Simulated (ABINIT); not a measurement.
**SnPt in ABINIT: the effect of dispersion**

Crystal: SnPt.

```xyz
4
Lattice="4.1014 0.0000 0.0000 -2.0507 3.5519 0.0000 0.0000 0.0000 5.4405" Properties=species:S:1:pos:R:3 pbc="T T T"
Pt    0.0000    0.0000    2.7203
Pt    0.0000    0.0000    0.0000
Sn    2.0507    1.1840    4.0804
Sn    0.0000    2.3679    1.3601
```

Alike in all runs:

```yaml
Program: ABINIT 10.8.3 (patched build)
Task: relaxation of cell and atoms
Functional: PBE
Potentials_or_basis: JTH PAW PBE v2.0
Cutoff: 599 eV
k_mesh: 5 × 5 × 3
Occupations: fermi-dirac, width 0.05 eV
Spin: no spin polarisation
```

Each run relaxes the cell or the atoms first.

```csv
dispersion,relaxed volume (Å³/atom),relaxed volume (Å³/atom)
none,?,?
D3,20.16,20.16
D3(BJ),20.25,20.25
```

Q: What does the run with dispersion none give?

A: Relaxed volume 20.96 Å³/atom; relaxed volume 20.96 Å³/atom.

Caveats: all runs use coarse meshes; pairwise dispersion overbinds metals, which lowers pressure and volume (some runs).

Wall time of the runs with 4 atoms in the input: PBE+D3 cell relaxation, 88 s; PBE+D3(BJ) cell relaxation, 2 min; PBE cell relaxation, 2.9 min. They ran on one thread of AMD EPYC 9R45 (Zen 5). Launch command: `abinit run.abi > log 2>&1`. This isn't a like-for-like benchmark. The hosts were shared, so the times are rough.
